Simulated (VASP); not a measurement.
Runs of VASP 6.6.1 on HfH2. The structure is tetragonal, space group I4/mmm (No. 139). Conventional cell: a = 3.478 Å, b = 3.478 Å, c = 4.361 Å, α = 90.00°, β = 90.00°, γ = 90.00°. Hf (site symmetry 4/mmm) has 8 H at 2.05 Å as nearest neighbours. H (site symmetry -4m2) is surrounded by 4 Hf at 2.05 Å and 2 H at 2.18 Å. 

```csv
task,level,potentials or basis,spin,U,cell,k mesh,cutoff (eV),smearing,atoms held fixed (from 0),gap on the mesh (eV),pressure (GPa)
single point,PBE,"VASP PAW PBE potentials, release 64 (Hf_pv, H)",off,-,as given,11 × 11 × 11,520,fermi-dirac 0.05 eV,-,none,(a)
single point,PBE,"VASP PAW PBE potentials, release 64 (Hf_pv, H)",off,-,"atoms moved at random, drawn with an rms of 0.05 Å",11 × 11 × 11,520,fermi-dirac 0.05 eV,-,none,-1.0
relaxation of the atoms,PBEsol+D3,"VASP PAW PBE potentials, release 64 (Hf_pv, H)","SOC, no magnetisation",-,"atoms relaxed from: atoms moved at random, drawn with an rms of 0.05 Å",8 × 8 × 8,520,gaussian 0.05 eV,[0],-,-9.6
optical spectrum,optPBE-vdW,"VASP PAW PBE potentials, release 64 (Hf_pv, H)","SOC, no magnetisation",-,as given,8 × 8 × 8,520,gaussian 0.1 eV,-,-,0.0
single point,PBE,"VASP PAW PBE potentials, release 64 (Hf, H)",off,-,as given,11 × 11 × 11,500,gaussian 0.05 eV,-,none,-1.6
single point,PBEsol+U,"VASP PAW PBE potentials, release 64 (Hf_pv, H_s)","SOC, no magnetisation",Hf d U = 4.5 eV,as given,8 × 8 × 8,400,tetrahedron,-,-,5.7
```

Q: Estimate the missing entries.

A: (a) -1.3.

Caveats: the PAW data sets were made with another functional, which shifts forces and pressure a little (some runs); spectra need much finer meshes, so this one isn't converged (some runs); independent-particle spectra lack excitons (some runs); the U is typed as a test and isn't derived for this compound (some runs).

A k mesh can miss the band edges, and rows without SOC leave out spin-orbit coupling on Hf.

A gap of «none» marks a metal or a gap under the smearing width.

The runs don't all hold the same shells in valence.

Time and hardware: 6 timed runs behind this (inputs of 3 atoms) took 11 s to 6.3 min of wall time each (median 2.4 min), on one MPI rank of AMD EPYC 7R43 (Zen 3) or Intel Xeon 6975P-C (Granite Rapids). Among them: PBE single point (3 runs), 11 s to 4.8 min each; PBEsol+U single point with spin-orbit coupling, 3.3 min; PBEsol+D3 relaxation with spin-orbit coupling, 6.3 min. Launch command of the longest: `mpirun -np 1 vasp_ncl > vasp.out`. Each time covers all that its run computed. The hosts were shared with other jobs.
